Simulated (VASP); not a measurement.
Runs of VASP 6.6.1 on LaS. The structure is cubic, space group Fm-3m (No. 225). The conventional cell has a = 5.883 Å, b = 5.883 Å, c = 5.883 Å, α = 90.00°, β = 90.00°, γ = 90.00°. La (site symmetry m-3m) has 6 S at 2.94 Å as nearest neighbours. Around S (site symmetry m-3m) lie 6 La at 2.94 Å. The cell is a database's computed one.

```csv
task,level,cell,cutoff (eV),gap on the mesh (eV),pressure (GPa),relaxed volume (Å³/atom)
relaxation of cell and atoms,PBEsol,relaxed,600,none,0.0,(b)
single point,PBEsol,as given,520,none,-3.4,-
relaxation of cell and atoms,PBEsol,relaxed,300,none,0.0,(a)
relaxation of cell and atoms,PBE+D3(BJ),relaxed,600,none,0.0,24.57
relaxation of cell and atoms,RPBE,relaxed,600,none,0.0,25.99
```

Alike in all rows: potentials or basis VASP PAW PBE potentials, release 64 (La, S); no spin polarisation; k mesh 12 × 12 × 12; smearing gaussian 0.1 eV.

Problem. Fill in the values left out.

Solution. (a) 24.39; (b) 24.44.

Caveats: the PAW data sets were made with another functional, which shifts forces and pressure a little (some runs); the cutoff is under 1.25 times the usual one of these potentials, so pressure, stress and relaxed cells hold a basis-set (Pulay) error (some runs); pairwise dispersion overbinds metals, which lowers pressure and volume (some runs).

A k mesh can miss the band edges, and the runs leave out spin-orbit coupling on La.

A gap of «none» marks a metal or a gap under the smearing width.

Wall-clock times with 2 atoms in the input: PBEsol single point, 42 s; PBEsol cell relaxation (2 runs), 82 s to 4.4 min each; RPBE cell relaxation, 3.7 min; PBE+D3(BJ) cell relaxation, 4.4 min. They ran on one MPI rank of Intel Xeon 6975P-C (Granite Rapids). Launch command: `mpirun -np 1 vasp_std > vasp.out`. Each time covers all that its run computed. The hosts were shared with other jobs.
